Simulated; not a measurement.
ZrO2:

```xyz
9
Lattice="5.4206 0.0000 0.0000 -1.9381 5.0684 0.0000 -1.7099 -2.4858 4.8866" Properties=species:S:1:pos:R:3 pbc="T T T"
Zr    2.7103    0.0000    0.0000
Zr    1.2618    2.8994    2.4417
Zr    0.5109   -0.3168    2.4449
O    -0.2266    3.6168    1.1261
O     4.1879   -0.5494    1.3953
O     0.0888    1.3992    3.4798
O    -2.4152    3.1320    3.4912
O     1.6838    1.1833    1.4068
O     1.9992   -1.0342    3.7605
```

The cell comes from a database or a generator and needn't be the stable form of this composition.

Base run:

```yaml
Program: an electronic-structure code
Functional: PBE
Potentials_or_basis: built-in PAW
Cutoff: "420 eV (not typed: the program's choice for these potentials)"
k_mesh: 6 × 6 × 6
Occupations: fermi-dirac, width 0.05 eV
Spin: no spin polarisation
Hubbard_terms: Zr d U = 2 eV
```

Its results: band gap on the k mesh 4.41 eV, indirect (least direct gap 4.80 eV); pressure 4.0 GPa; largest force 0.200 eV/Å.

Question: The run is repeated on the same cell with these changes: hubbard terms from Zr d U = 2 eV to Zr d U = 6 eV. What comes out?

Answer: Band gap on the k mesh 5.16 eV, direct; pressure 8.0 GPa; largest force 0.325 eV/Å.

Run times: two timed runs behind this (PBE+U band structure; inputs of 9 atoms) took 17 s of wall time each, on 4 threads of Arm Neoverse V2. Launch command: `dft run input.yaml --threads 4 --pin off --max-ram 11264MiB --backend cpu --events-out ev --progress --plain --runs-dir out`. The hosts were shared with other jobs. The program was a development build.
